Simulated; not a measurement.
Sr₄Cl₆O — coordination and ⁸⁷Sr quadrupole coupling

Cell: a Materials Project structure (computed, not necessarily an observed phase).

Space group P6_3mc (No. 186); a = 9.5017, c = 7.2381 Å, γ = 120.00°.

```
site  Wyckoff  site symmetry       x       y       z
 Sr1       6c            .m.  0.3934  0.1967  0.3951
 Sr7       2b            3m.  0.6667  0.3333  0.8262
 Cl9       6c            .m.  0.7181  0.8591  0.2858
Cl13       6c            .m.  0.4663  0.9326  0.6075
   O       2b            3m.  0.3333  0.6667  0.9998
```

One atom of each set is listed.

Level of theory: DFT, PBE, plane waves and PAW, scalar-relativistic, 420 eV cutoff, Γ-centred 3×3×3 k-points, Fermi–Dirac smearing 0.02 eV.

Q(⁸⁷Sr) = 305.0 mb.

(1) Rank these Sr sites by |C_Q|, smallest first.
A. Sr7: 1 O at 2.36 Å, 6 Cl at 2.99–3.18 Å
B. Sr1: 1 O at 2.37 Å, 7 Cl at 2.97–3.30 Å

Answers

(1) B (64.4 MHz, η = 0.07), A (80.9 MHz, η = 0.00).

An axis of threefold or higher order runs through Sr7, so V_zz lies along it and η is zero. At Sr1 V_zz points along its shortest bond, to O (within 3°). Like point charges on the first shell alone (each adding as 1/d³) would give the same order.

Without spin–orbit coupling (the program notes it for Sr) the gradients can shift by some per cent, and by up to a factor of two, as the program warns.

Timing: the run behind this (22 atoms in its input) took 41 s of wall time on one thread of AMD EPYC 9R14 (Zen 4). Launch command: `dft run input.yaml --threads 1 --pin off --max-ram 2560MiB --backend cpu --events-out ev --progress --plain --runs-dir out`. The host was shared with other jobs. The program was a development build.
